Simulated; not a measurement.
The system is MoPt2.

```xyz
3
Lattice="-1.3740 1.9575 4.1190 1.3740 -1.9575 4.1190 1.3740 1.9575 -4.1190" Properties=species:S:1:pos:R:3 pbc="T T T"
Pt    0.0000    0.0000    2.9080
Pt    0.0000    0.0000    5.3300
Mo    0.0000    0.0000    0.0000
```

Base run:

| Property | Result |
| --- | --- |
| Program | unnamed code |
| Functional | PBEsol |
| Potentials or basis | all-electron LAPW, scalar-relativistic |
| Cutoff | 347 eV |
| Density cutoff | 1387 eV |
| Basis error allowed | 0.002 eV/atom |
| k mesh | 12 × 12 × 12 |
| Occupations | fermi-dirac, width 0.05 eV |
| Spin | no spin polarisation |

Its results: pressure 11.4 GPa; largest force 4.939 eV/Å.

**Question.** After a change of settings the same cell gave: pressure 6.0 GPa; largest force 4.764 eV/Å. Which change was it?
A. basis error allowed from 0.002 eV/atom to 0.001 eV/atom
B. functional from PBEsol to LDA
C. k mesh from 12 × 12 × 12 to 9 × 9 × 9

**Answer.** B.

LDA binds more tightly than PBEsol, so the same cell stands under less pressure.

Caveats: forces of over 1 eV/Å show positions far from the minimum, so gaps and moduli don't describe the material at rest.

Not every run made on this cell is shown here.

Wall time of the runs with 3 atoms in the input: PBEsol band structure (2 runs), 96 s to 2.7 min each; LDA band structure, 2.7 min; PBEsol single point, 3.2 min. They ran on 2 threads of Arm Neoverse V2. Each time covers all that its run computed. The hosts were shared, and the program was a development build.
